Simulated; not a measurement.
Relaxed bulk RbAu:

```yaml
crystal:
  lattice:
    - [4.19523, 0.00000, 0.00000]
    - [0.00000, 4.19523, 0.00000]
    - [0.00000, 0.00000, 4.19523]
  atoms:
    - { symbol: Rb, position: [0.50000, 0.50000, 0.50000] }
    - { symbol: Au, position: [0.00000, 0.00000, 0.00000] }
```

Miller indices refer to the conventional cell of Pm-3m (No. 221), a = 4.195 Å, b = 4.195 Å, c = 4.195 Å, α = 90.00°, β = 90.00°, γ = 90.00°. The bulk's gap is 0.41 eV.

Consider the (100) slab of 6 planes, 10.5 Å thick with 15 Å of vacuum as cut; outer planes Au (top) and Rb (bottom), all atoms relaxed.

Theory: DFT PBE, scalar-relativistic, plane waves, PAW. Cutoff 420 eV; k points 8×8×1 on the computed 6-atom cell (Γ-centred); Gaussian smearing, width 0.05 eV; no spin polarisation. A dipole correction removes the field between periodic images along c.

This cut of an insulator is polar or leaves open shells, so the slab is metallic here; real surfaces compensate by reconstruction or adsorbates. The slab's middle planes relax by over 3 % too, so it holds no bulk-like region.

Q: Estimate the surface energy (mean of both faces).

A: 0.66 J/m².

Q: Give the gap of the slab on the mesh.

A: None (metal or semimetal).

Q: Give the work function.

A: 5.91 eV (top), 2.27 eV (bottom).

Q: Give the dipole of the slab along +c, per cell.

A: -0.35 e·Å.

Q: The top two planes lie 2.098 Å apart in the bulk. How does relaxation change this?

A: The spacing becomes 1.669 Å (-20.4 %).

Spin-orbit coupling is left out, which matters for the bands of heavy elements. In some of the runs charge leaks into the vacuum, so their work functions can be off. Gaps are read on the k points sampled, so a band crossing between them can be missed.

Wall-clock times, where recorded: PBE cell relaxation (2 atoms), 6.2 s on 4 threads of Arm Neoverse V1; PBE single point (6 atoms), 16 s on one thread (processor not recorded); PBE relaxation (6 atoms), 83 s on one thread (processor not recorded). Each time covers all that its run computed. Some hosts were shared, and the program was a development build.
